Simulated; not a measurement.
Runs of the program on MnS. It takes space group Fm-3m (No. 225, cubic). The conventional cell has a = 5.209 Å, b = 5.209 Å, c = 5.209 Å, α = 90.00°, β = 90.00°, γ = 90.00°. Mn (site symmetry m-3m) has 6 S at 2.60 Å as nearest neighbours. S (site symmetry m-3m) has 6 Mn at 2.60 Å as nearest neighbours.

| spin | fixed moment (μB) | k mesh | gap on the mesh (eV) | pressure (GPa) | moment (μB) |
| --- | --- | --- | --- | --- | --- |
| collinear, ferromagnetic start | 6.0 | 7 × 7 × 7 | - | (b) | 6.00 |
| collinear, ferromagnetic start | - | 9 × 9 × 9 | none | -2.9 | 4.71 |
| collinear, random start | - | 9 × 9 × 9 | none | -2.9 | 4.71 |
| collinear, ferromagnetic start | 8.0 | 7 × 7 × 7 | - | 39.0 | 8.00 |
| collinear, ferromagnetic start | 4.0 | 7 × 7 × 7 | - | -9.8 | 4.00 |
| off | - | 9 × 9 × 9 | none | -23.3 | - |
| collinear, ferromagnetic start | 1.0 | 7 × 7 × 7 | - | (a) | 1.00 |
| collinear, ferromagnetic start | 2.0 | 7 × 7 × 7 | - | -19.5 | 2.00 |

Alike in all rows: task single point; level PBE; potentials or basis built-in PAW; cell as given; cutoff (eV) 420; smearing fermi-dirac 0.05 eV.

Fill in the values left out.

(a) -17.5; (b) 12.8.

Caveats: a cell with one magnetic atom can't hold antiferromagnetic order, which such compounds often take (some runs); the total moment is fixed, so each spin has its own Fermi level (some runs); the thresholds are loose for stress (some runs); semilocal functionals often make such compounds metallic where correlation or magnetic order opens a gap, which also shifts bond lengths (some runs); the pressure on the cell as given is tens of GPa (some runs).

A gap of «none» marks a metal or a gap under the smearing width.

Timing: 8 timed runs behind this (PBE single point; inputs of 2 atoms) took 0.67 to 1.8 s of wall time each (median 1.2 s), on 2 threads of Arm Neoverse V2. Launch command: `dft run input.yaml --threads 2 --pin off --max-ram 5632MiB --backend cpu --events-out ev --progress --plain --runs-dir out`. The hosts were shared with other jobs. The program was a development build.
